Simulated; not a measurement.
This MgTe structure is the end of a relaxation. It was relaxed at this level from a Materials Project cell.

Computed with DFT PBE, scalar-relativistic, plane waves, PAW. Cutoff 420 eV, Γ-centred mesh, Gaussian smearing, no spin polarisation.

```xyz
4
Lattice="4.2344 0.0000 0.0000 -2.1172 3.6671 0.0000 0.0000 0.0000 6.8785" Properties=species:S:1:pos:R:3 pbc="T T T"
Mg    0.0000    0.0000    3.4392
Mg    0.0000    0.0000    0.0000
Te    0.0000    2.4447    1.7196
Te    2.1172    1.2224    5.1589
```

Formation energies are uncorrected and refer to the elements' standard structures at the same level.

Q: Find its symmetry and describe it.

A: P6_3/mmc (No. 194), the nickel arsenide type. Conventional cell: a = 4.234 Å, c = 6.878 Å. Mg has 6 Te at 2.99 Å and 2 Mg at 3.44 Å; Te has 6 Mg at 2.99 Å.

Q: How far does it lie from the elements in energy?

A: −0.833 eV/atom.

Q: Is it a metal?

A: No, the gap on the 6×6×4 mesh is 0.83 eV.

The last run used a 6×6×4 mesh (in the run's order of axes) for its 4-atom cell and Gaussian smearing of 0.02 eV. These runs have no spin–orbit coupling, which can matter for Te. Kohn–Sham gaps at this level usually fall short of measured ones. The missing spin–orbit coupling can work the other way here. The reference form of Te is held partly by dispersion forces, which this level lacks. A later test with randomly moved atoms came back to the same energy, though modes that don't fit the test's cell weren't probed. Another cell of MgTe relaxed alike, in P6_3mc (a cell as deposited in COD), lies 50 meV/atom lower, so this cell isn't the stable form at this level.

Wall time of the runs with 4 atoms in the input, where recorded: PBE single point, 2.4 s; PBE cell relaxation (2 runs), 8.5 to 11 s each. They ran on one thread of Intel Xeon 6975P-C (Granite Rapids). Launch command: `dft run input.yaml --threads 1 --pin off --max-ram 2560MiB --backend cpu --events-out ev --progress --plain --runs-dir out`. The times give a sense of scale, and aren't a controlled comparison. The hosts were shared, so the times are rough. The program was a development build.
